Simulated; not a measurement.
# MoPt (P-6m2): further runs

One crystal, MoPt, is run at these levels: r2SCAN; tasks: single point, equation of state.

All numbers are computed with an electronic-structure code; they aren't measurements. Logs are shortened: lines on timing, memory, paths and dates and some standing lists are left out, and cuts for length are marked.

### 1 Starting point

Symmetry: P-6m2, No. 187, hexagonal system. The conventional cell has a = 2.821 Å, b = 2.821 Å, c = 4.527 Å, α = 90.00°, β = 90.00°, γ = 120.00°. Pt (site symmetry -6m2) has 6 Mo at 2.79 Å and 6 Pt at 2.82 Å as nearest neighbours. Mo (site symmetry -6m2) is surrounded by 6 Pt at 2.79 Å and 6 Mo at 2.82 Å.

The cell comes from a database or a generator and needn't be the stable form of this composition.

### 2 Single point, r2SCAN, 14.67 Å³/atom (volume scaled by 0.94)

input.yaml

```yaml
crystal:
  lattice:
    - [2.7638774491, 0.0, 0.0]
    - [-1.3819387245, 2.3935880838, 0.0]
    - [0.0, 0.0, 4.4346725177]
  atoms:
    - { symbol: Pt, position: [0.3333333333, 0.6666666667, 0.5] }
    - { symbol: Mo, position: [0.6666666667, 0.3333333333, 0.0] }
hamiltonian:
  xc: r2scan
  pseudopotentials: { kind: paw }
kpoints:
  mp_grid: { grid: [11, 11, 6] }
scf:
  occupations: { method: fermi_dirac, width: 0.05 }
output:
  forces: true
  stress: true
  eigenvalues: true
  write_density: true
  write_potential: true
  elf: true
  volumetric_format: npy
```

Potentials or basis: built-in PAW.

Run with:

```bash
dft run input.yaml --threads 2 --pin off --max-ram 5632MiB --backend cpu --events-out ev --progress --plain --runs-dir out
```

Log:

```text
Warning: RAYON_NUM_THREADS=2 ignored (pool sized by the plan → 2); use --threads N
Engine: dft, aarch64-unknown-linux-gnu
Pseudopotentials: kind: paw
Pseudopotential: Pt, paw, valence charge 18, recommended cutoff 500 eV (meta_gga), Pt.paw
Pseudopotential: Mo, paw, valence charge 14, recommended cutoff 500 eV (meta_gga), Mo.paw
Functional definition: r2SCAN
  parameter k0 = 0.174
  parameter k1 = 0.065
  parameter a1 = 4.9479
  exchange = r2scan_x(k0 = k0, k1 = k1, a1 = a1)
  correlation = r2scan_c
Crystal: 2 atoms, lattice volume = 29.338 Å³
Basis set: ecut = 500 eV, 725 PW (Γ), exchange–correlation on 96×96×144 points (64 copies of the dense FFT grid, shifted against one another)
Bands: 20, of which v1, the nominal top of the filled ones, is band 16 counted from 1 (15 counted from 0)
Symmetry: 12 space group operations
Space group: P-6m2 (ITA 187), of the structure as read, at distance tolerance 3.1e-5 Å
k-points: 64 of 726 (time reversal used)
Non-local potential: Pt, projectors of the file, l = 0: 3, l = 1: 2, l = 2: 2, l = 3: 1
Non-local potential: Mo, projectors of the file, l = 0: 3, l = 1: 2, l = 2: 2, l = 3: 1
PAW form: soft (Blöchl's): semilocal exchange-correlation on the pseudo side does not see the compensation charge
PAW frozen core: Pt, regenerated for the run's functional (the file was generated under x = pbe(κ = 0.804, μ = 0.2195149727645171), c = pbe(β = 0.06672455060314922))
PAW frozen core: Mo, regenerated for the run's functional (the file was generated under x = pbe(κ = 0.804, μ = 0.2195149727645171), c = pbe(β = 0.06672455060314922))
PAW one-centre angular grid: Pt, 590 points (default); XC on 160 Gauss nodes
PAW one-centre angular grid: Mo, 590 points (default); XC on 160 Gauss nodes
Initial density: superposition of atomic densities (neutral atoms: chi_scale 0, normalization atom), corrected by the library's trained network
Initial wavefunctions: pseudopotential atomic-orbital guess
Functional: x = r2scan, c = r2scan; τ floored in thin density (d = 2e-4 eV/Å³)
SCF iter   1: F=—  HF=-17504.690352 eV  |F-HF|=—  |Δ(HF+E_count)|=         —  Δρ=2.68e-2  dr2=4.38e-1  dr2_τ=5.78e-2  ethr=1.77e-3  ⟨swp⟩=5.6  Hψ=5508  notcnv=0
preconditioner: auto → none  [metal: Δε(μ)=0.058 eV  Ē_g=7.111 eV  σ=0.050 eV  W_gap=0.28  n_scr=8 (ndim 8)  ℏωp=27.4 eV  f_vac=0.000  D(μ)=0.79/eV (n_scr^D=2)  sad-step TF]
SCF iter   2: F=—  HF=-17504.653229 eV  |F-HF|=—  |Δ(HF+E_count)|=   3.71e-2  Δρ=7.77e-3  dr2=7.34e-3  dr2_τ=2.01e-2  ethr=1.37e-3  ⟨swp⟩=2.0  Hψ=2013  notcnv=0
SCF iter   3: F=—  HF=-17504.658718 eV  |F-HF|=—  |Δ(HF+E_count)|=   5.49e-3  Δρ=4.35e-3  dr2=4.24e-3  dr2_τ=3.63e-4  ethr=2.29e-5  ⟨swp⟩=2.1  Hψ=1884  notcnv=0
SCF iter   4: F=—  HF=-17504.659945 eV  |F-HF|=—  |Δ(HF+E_count)|=   1.23e-3  Δρ=1.64e-3  dr2=9.31e-4  dr2_τ=6.09e-5  ethr=1.32e-5  ⟨swp⟩=2.3  Hψ=1713  notcnv=0
SCF iter   5: F=—  HF=-17504.660070 eV  |F-HF|=—  |Δ(HF+E_count)|=   1.26e-4  Δρ=2.65e-4  dr2=9.47e-6  dr2_τ=9.36e-7  ethr=2.91e-6  ⟨swp⟩=2.3  Hψ=1768  notcnv=0
SCF iter   6: F=—  HF=-17504.660087 eV  |F-HF|=—  |Δ(HF+E_count)|=   1.67e-5  Δρ=5.67e-5  dr2=3.24e-7  dr2_τ=4.62e-8  ethr=2.96e-8  ⟨swp⟩=2.0  Hψ=1841  notcnv=0
SCF iter   7: F=—  HF=-17504.660087 eV  |F-HF|=—  |Δ(HF+E_count)|=   6.31e-7  Δρ=1.48e-5  dr2=1.81e-7  dr2_τ=7.47e-9  ethr=3.13e-10  ⟨swp⟩=9.3  Hψ=9001  notcnv=0
SCF iter   8: F=-17504.660087 eV  HF=-17504.660087 eV  |F-HF|=3.35e-10  |Δ(HF+E_count)|=   1.08e-8  Δρ=1.33e-6  dr2=2.73e-10  dr2_τ=9.43e-11  ethr=3.13e-10  ⟨swp⟩=6.6  Hψ=7611  notcnv=0
SCF 1 converged in 8 iterations: F = -17504.660087 eV  dr2 = 2.73e-10
SCF converged after 8 iterations
Free energy (F): -17504.660087 eV
Harris-Foulkes:  -17504.660087 eV  (|F-HF|=3.35e-10)
Internal energy: -17504.650374 eV  (E = F + TS)
E sigma→0 (E₀):  -17504.655231 eV
Entropy (-TS):   -0.009713 eV (-4.857 meV/atom)
Fermi energy:    23.591700 eV
--- Per-component energies (eV) ---
  E_band       = -186.345512
  E_kinetic    = 1081.886263
  E_local      = -2240.601588  (includes V_loc(G=0)·N_el)
  E_nonlocal   = 343.077894
  E_hartree    = 814.959336
  E_xc         = -430.704084
  E_vxc        = -597.147737  (∫ρ·V_xc dr)
  E_paw        = -12696.996695  (= ΣΔE_a)
  E_vpaw       = -442.358002  (= ΣTr[D̂ρ^β])
  E_aug_tail   = 0.000157  (compensation charges beyond the density's cutoff)
  E_vtau       = 38.878334  (kinetic-family band-sum trace: ∫τ·v_τ [+ j·A + Jᵃ·Aᵃ] dr)
  E_ewald      = -4375.818960
  E_core_change = -0.452698  (= ΣΔE_core)
  E_smearing   = -0.009713  (= −TS)
  E_closure    = -0.000000  (closes the sum)
  Σ components = -17504.660087   (vs F -17504.660087, Δ=0.00e0)
--- Forces (eV/Å), atoms counted from 1 ---
  atom   1  Pt     0.00000000     0.00000000     0.00000000
  atom   2  Mo     0.00000000    -0.00000000     0.00000000
  max |Σ_I F_I| component: 3.70e-17 eV/Å
--- Stress (GPa, compression-positive) ---
       10.607786       0.000000       0.000000
        0.000000      10.607786       0.000000
        0.000000       0.000000      13.990043
  P = ⅓ Tr σ = 11.7352 GPa (117.352 kbar)
--- Band table (eV; the first three rows and the last of 64) ---
  k-point 0: bands = ["-77.7118", "-39.5561", "-31.4740", "-31.0670", "-31.0670", "-13.0013", "-12.1373", "-12.1373", "13.4470", "16.4693", "19.3177", "19.3177", "20.7829", "20.8880", "20.8880", "22.7545", "22.7545", "23.8823", "25.9947", "25.9947"]
  k-point 1: bands = ["-77.7118", "-39.5574", "-31.4703", "-31.0670", "-31.0670", "-13.0142", "-12.1375", "-12.1375", "13.7137", "16.6061", "19.2692", "19.2692", "20.5398", "20.8115", "20.8115", "22.9475", "22.9475", "23.0221", "26.0098", "26.0098"]
  k-point 2: bands = ["-77.7118", "-39.5598", "-31.4628", "-31.0669", "-31.0669", "-13.0397", "-12.1380", "-12.1380", "14.3329", "17.0259", "19.1926", "19.1926", "19.7288", "20.6406", "20.6406", "21.6993", "23.3907", "23.3907", "25.9707", "25.9707"]
  k-point 63: bands = ["-77.6823", "-39.3165", "-31.4099", "-31.3891", "-31.3107", "-13.1704", "-12.9190", "-12.7891", "17.5202", "17.6538", "18.2908", "18.5356", "19.3196", "21.4434", "22.3327", "23.1009", "23.9511", "26.0453", "29.9065", "31.9914"]
```

It took 7 s on 2 threads of Arm Neoverse V1, shared host; peak memory 0.43 GiB.

Results:

```yaml
Free_energy: -17504.6601 eV
Pressure: 11.7 GPa
Band_gap_on_the_k_mesh: none (metal or under the smearing width)
```

Caveat: the PAW data sets come from PBE, with cores solved anew for the run's functional, which leaves a small shift of forces and pressure.

### 3 Single point, r2SCAN, 14.98 Å³/atom (volume scaled by 0.96)

input.yaml: that of step 2 with these lines changed.

```diff
@@ -2,5 +2,5 @@
   lattice:
-    - [2.7638774491, 0.0, 0.0]
-    - [-1.3819387245, 2.3935880838, 0.0]
-    - [0.0, 0.0, 4.4346725177]
+    - [2.7833420161, 0.0, 0.0]
+    - [-1.391671008, 2.4104448933, 0.0]
+    - [0.0, 0.0, 4.4659036349]
   atoms:
@@ -19,5 +19 @@
   eigenvalues: true
-  write_density: true
-  write_potential: true
-  elf: true
-  volumetric_format: npy
```

Potentials or basis: built-in PAW.

Run with:

```bash
dft run input.yaml --threads 2 --pin off --max-ram 5632MiB --backend cpu --events-out ev --progress --plain --runs-dir out
```

Wall time 5.3 s (2 threads of Arm Neoverse V1, shared host); peak memory 0.43 GiB.

Results (log left out):

```
Free energy            : -17504.6923 eV
Pressure               : 4.9 GPa
Band gap on the k mesh : none (metal or under the smearing width)
```

Caveat: the PAW data sets come from PBE, with cores solved anew for the run's functional, which leaves a small shift of forces and pressure.

### 4 Single point, r2SCAN, 15.29 Å³/atom (volume scaled by 0.98)

input.yaml: that of step 3 with these lines changed.

```diff
@@ -2,5 +2,5 @@
   lattice:
-    - [2.7833420161, 0.0, 0.0]
-    - [-1.391671008, 2.4104448933, 0.0]
-    - [0.0, 0.0, 4.4659036349]
+    - [2.8025380848, 0.0, 0.0]
+    - [-1.4012690424, 2.4270691765, 0.0]
+    - [0.0, 0.0, 4.4967039436]
   atoms:
```

Run with:

```bash
dft run input.yaml --threads 2 --pin off --max-ram 5632MiB --backend cpu --events-out ev --progress --plain --runs-dir out
```

It took 5.4 s on 2 threads of Arm Neoverse V1, shared host; peak memory 0.44 GiB.

Results (log left out):

| Quantity | Value |
| --- | --- |
| Free energy | -17504.6993 eV |
| Pressure | -1.2 GPa |
| Band gap on the k mesh | none (metal or under the smearing width) |

Caveat: the PAW data sets come from PBE, with cores solved anew for the run's functional, which leaves a small shift of forces and pressure.

### 5 Single point, r2SCAN, 15.61 Å³/atom

input.yaml: that of step 4 with these lines changed.

```diff
@@ -2,5 +2,5 @@
   lattice:
-    - [2.8025380848, 0.0, 0.0]
-    - [-1.4012690424, 2.4270691765, 0.0]
-    - [0.0, 0.0, 4.4967039436]
+    - [2.8214747274, 0.0, 0.0]
+    - [-1.4107373637, 2.44346879, 0.0]
+    - [0.0, 0.0, 4.527088]
   atoms:
```

Run with:

```bash
dft run input.yaml --threads 2 --pin off --max-ram 5632MiB --backend cpu --events-out ev --progress --plain --runs-dir out
```

Run time: 5.8 s. Hardware: 2 threads of Arm Neoverse V1, shared host; peak memory 0.44 GiB.

It converged, with:

| Property | Result |
| --- | --- |
| Free energy | -17504.6842 eV |
| Pressure | -6.5 GPa |
| Band gap on the k mesh | none (metal or under the smearing width) |

Caveat: the PAW data sets come from PBE, with cores solved anew for the run's functional, which leaves a small shift of forces and pressure.

### 6 Single point, r2SCAN, 15.92 Å³/atom (volume scaled by 1.02)

input.yaml: that of step 5 with these lines changed.

```diff
@@ -2,5 +2,5 @@
   lattice:
-    - [2.8214747274, 0.0, 0.0]
-    - [-1.4107373637, 2.44346879, 0.0]
-    - [0.0, 0.0, 4.527088]
+    - [2.8401605351, 0.0, 0.0]
+    - [-1.4200802675, 2.4596511741, 0.0]
+    - [0.0, 0.0, 4.557069589]
   atoms:
```

Potentials or basis: built-in PAW.

Run with:

```bash
dft run input.yaml --threads 2 --pin off --max-ram 5632MiB --backend cpu --events-out ev --progress --plain --runs-dir out
```

Wall time 5.8 s (2 threads of Arm Neoverse V1, shared host); peak memory 0.43 GiB.

The run converged. Its results:

```
Free energy            : -17504.6492 eV
Pressure               : -11.3 GPa
Band gap on the k mesh : none (metal or under the smearing width)
```

Caveat: the PAW data sets come from PBE, with cores solved anew for the run's functional, which leaves a small shift of forces and pressure.

### 7 Single point, r2SCAN, 16.23 Å³/atom (volume scaled by 1.04)

input.yaml: that of step 6 with these lines changed.

```diff
@@ -2,5 +2,5 @@
   lattice:
-    - [2.8401605351, 0.0, 0.0]
-    - [-1.4200802675, 2.4596511741, 0.0]
-    - [0.0, 0.0, 4.557069589]
+    - [2.8586036527, 0.0, 0.0]
+    - [-1.4293018264, 2.4756233825, 0.0]
+    - [0.0, 0.0, 4.5866617791]
   atoms:
```

Run with:

```bash
dft run input.yaml --threads 2 --pin off --max-ram 5632MiB --backend cpu --events-out ev --progress --plain --runs-dir out
```

Run time: 4.9 s. Hardware: 2 threads of Arm Neoverse V1, shared host; peak memory 0.43 GiB.

The run converged. Its results:

| Quantity | Value |
| --- | --- |
| Free energy | -17504.5967 eV |
| Pressure | -15.6 GPa |
| Band gap on the k mesh | none (metal or under the smearing width) |

Caveat: the PAW data sets come from PBE, with cores solved anew for the run's functional, which leaves a small shift of forces and pressure.

### 8 Single point, r2SCAN, 16.54 Å³/atom (volume scaled by 1.06)

input.yaml: that of step 7 with these lines changed.

```diff
@@ -2,5 +2,5 @@
   lattice:
-    - [2.8586036527, 0.0, 0.0]
-    - [-1.4293018264, 2.4756233825, 0.0]
-    - [0.0, 0.0, 4.5866617791]
+    - [2.8768118102, 0.0, 0.0]
+    - [-1.4384059051, 2.4913921095, 0.0]
+    - [0.0, 0.0, 4.615876973]
   atoms:
@@ -19 +19,5 @@
   eigenvalues: true
+  write_density: true
+  write_potential: true
+  elf: true
+  volumetric_format: npy
```

Run with:

```bash
dft run input.yaml --threads 2 --pin off --max-ram 5632MiB --backend cpu --events-out ev --progress --plain --runs-dir out
```

Run time: 6.4 s. Hardware: 2 threads of Arm Neoverse V1, shared host; peak memory 0.45 GiB.

It converged, with:

| Item | Value |
| --- | --- |
| Free energy | -17504.5285 eV |
| Pressure | -19.3 GPa |
| Band gap on the k mesh | none (metal or under the smearing width) |

Caveat: the PAW data sets come from PBE, with cores solved anew for the run's functional, which leaves a small shift of forces and pressure.

### 9 Equation of state, r2SCAN

Potentials or basis: built-in PAW.

No new run: the results of the series are fitted here.

Results:

```yaml
Equilibrium_volume: 15.23 Å³/atom
Bulk_modulus_at_fixed_shape_and_positions: 285 GPa
Pressure_derivative_of_the_bulk_modulus: 4.8
```

Energy against volume, from the lowest point:
| volume (Å³/atom) | energy (meV/atom) |
| --- | --- |
| 14.669 | 19.63 |
| 14.981 | 3.54 |
| 15.293 | 0.00 |
| 15.605 | 7.60 |
| 15.917 | 25.08 |
| 16.230 | 51.35 |
| 16.542 | 85.40 |

Caveat: the cell was scaled at fixed shape and fractional positions, which overstates the stiffness of a crystal with free parameters, most of all of layers and chains; the PAW data sets were made with another functional, which shifts forces and pressure a little.
